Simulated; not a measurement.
Input, command and steps of a relaxation.

```yaml
crystal:
  lattice:
    - [2.9828498197, 0.0, 0.0]
    - [0.0, 2.9828498197, 0.0]
    - [0.0, 0.0, 2.9271303337]
  atoms:
    - { symbol: Al, position: [0.0, 0.0, 0.0] }
    - { symbol: Rh, position: [0.5, 0.5, 0.5] }
basis:
  ecutwfc: 420
kpoints:
  mp_grid: { grid: [14, 14, 14] }
hamiltonian:
  xc: pbesol
scf:
  occupations: { method: gaussian, width: 0.1 }
output:
  forces: true
  stress: true
  eigenvalues: true
relax:
  adjacent_minimum: "off"
  f_tol: 0.008
  max_steps: 40
  cell: { stress_tol: 0.015, fix: [c, angles] }
```

```bash
dft run input.yaml --threads 1 --pin off --max-ram 1331MiB --backend cpu --events-out ev --progress --plain --runs-dir out
```

Theory: DFT PBEsol, scalar-relativistic, plane waves, PAW.

Of 4 frames 3 are shown, positions in Å and forces in eV/Å; the SCF threshold varies from step to step. Steps run on the plane waves of an earlier cell, with a Pulay correction in the pressure. The basis is chosen afresh for the last frame, the zero of the energies, and at times for earlier ones too; energy and pressure step there, also at an unchanged geometry.

```xyz
2
Lattice="2.9829 0.0000 0.0000 0.0000 2.9829 0.0000 0.0000 0.0000 2.9271" Properties=species:S:1:pos:R:3:forces:R:3 pbc="T T T" step=1 free_energy_over_end_meV_per_atom=0.01 pressure_GPa=1.71
Al    0.0000    0.0000    0.0000    0.0000    0.0000    0.0000
Rh    1.4914    1.4914    1.4636    0.0000    0.0000    0.0000
2
Lattice="2.9846 0.0000 0.0000 0.0000 2.9846 0.0000 0.0000 0.0000 2.9271" Properties=species:S:1:pos:R:3:forces:R:3 pbc="T T T" step=2 free_energy_over_end_meV_per_atom=0.01 pressure_GPa=1.46
Al    0.0000    0.0000    0.0000    0.0000    0.0000    0.0000
Rh    1.4923    1.4923    1.4636    0.0000    0.0000    0.0000
2
Lattice="2.9843 0.0000 0.0000 0.0000 2.9843 0.0000 0.0000 0.0000 2.9271" Properties=species:S:1:pos:R:3:forces:R:3 pbc="T T T" step=4 free_energy_over_end_meV_per_atom=0.00 pressure_GPa=1.49
Al    0.0000    0.0000    0.0000    0.0000    0.0000    0.0000
Rh    1.4922    1.4922    1.4636    0.0000    0.0000    0.0000
```

Run time: the PBEsol cell relaxation behind this (2 atoms in its input) took 21 s of wall time on one thread (processor not recorded). The program was a development build.
